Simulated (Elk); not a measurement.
Deep levels in TiS₂

```
CELL_PARAMETERS angstrom
2.96663 -1.71336 0.00000
2.96663 1.71336 0.00000
-1.90849 0.00000 8.51049
ATOMIC_POSITIONS crystal
Ti 0.00000 0.00000 0.00000
S 0.38625 0.38625 0.16477
S 0.61375 0.61375 0.83523
```

Atom numbers follow the list: Ti1, S2, S3.

The conventional cell has a = 5.933 Å, b = 3.427 Å, c = 8.722 Å, α = 90.00°, β = 102.64°, γ = 90.00°. Around Ti (atom 1) lie 6 S at 2.42 to 2.43 Å. S (atom 2) has 3 Ti at 2.42 to 2.43 Å as nearest neighbours.

The cell is the one relaxed in the Materials Project (mp-558110), not relaxed further here; entries there can be hypothetical.

Theory: DFT, PBE, all-electron APW+lo, Dirac cores, scalar-relativistic bands (Elk 11.2.3 with local patches).

Sampling and basis: a Γ-centred 11×11×4 k mesh, Fermi–Dirac smearing of 0.0272 eV, R·Kmax = 8 on the mean sphere radius, lmax = 10, no spin polarisation; Elk's stock basis has no local orbital for empty d or f shells, so empty levels can lie too high; no run of a second program bears this one out, and levels, gaps and moments can depend on Elk's basis and start.

Levels are Kohn–Sham eigenvalues in eV below the valence-band top. Cores are solved by the Dirac equation on point nuclei, without Breit or QED terms; the bands are scalar-relativistic. These are initial-state values: measured binding energies are usually larger (except deep s levels of the heaviest atoms), while splittings and shifts carry over better.

Ti1 (sphere radius 2.19 bohr, 19.85 e inside): 1s 4863.2, 2s 532.28, 2p1/2 443.42, 2p3/2 437.65
S2 (sphere radius 2.01 bohr, 13.96 e inside): 1s 2398.9, 2s 205.05, 2p1/2 150.67, 2p3/2 149.41

Task: What are the spin–orbit splittings of the core shells of Ti1?

Result: 2p 5.8 eV.

Time and hardware: the Elk run behind this (3 atoms in its input) took 12 min of wall time on one thread (processor not recorded).
